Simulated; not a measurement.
# TiMo: the effect of functional

Crystal: TiMo.

```
Mo Ti
1.0
     1.58288   -2.34458    0.00000
     1.58288    2.34458    0.00000
     0.00000    0.00000    4.22219
Mo Ti
1 1
Direct
  0.00000 0.00000 0.00000
  0.50000 0.50000 0.50000
```

The cell comes from a database or a generator and needn't be the stable form of this composition.

The cell isn't the ideal one: volume scaled by 0.98.

Alike in all runs:

| Item | Value |
| --- | --- |
| Program | unnamed code |
| Task | single point |
| Potentials or basis | built-in PAW |
| k mesh | 10 × 10 × 6 |
| Occupations | fermi-dirac, width 0.05 eV |
| Spin | no spin polarisation |

```tsv
functional	cutoff	pressure (GPa)
LDA	420 eV (not typed: the program's choice for these potentials)	-8.2
PBEsol	420 eV (not typed: the program's choice for these potentials)	?
r2SCAN	500 eV (not typed: the program's choice for these potentials)	1.7
```

Problem. What does the run with functional PBEsol give?

Solution. Pressure -3.2 GPa.

Caveats: the PAW data sets come from PBE, with cores solved anew for the run's functional, which leaves a small shift of forces and pressure.

Wall-clock times with 2 atoms in the input: LDA single point, 3.4 s; PBEsol single point, 4.2 s; r2SCAN single point, 7.1 s. They ran on one thread of Intel Xeon at 2.3 GHz. The times give a sense of scale, and aren't a controlled comparison. The hosts were shared with other jobs. The program was a development build.
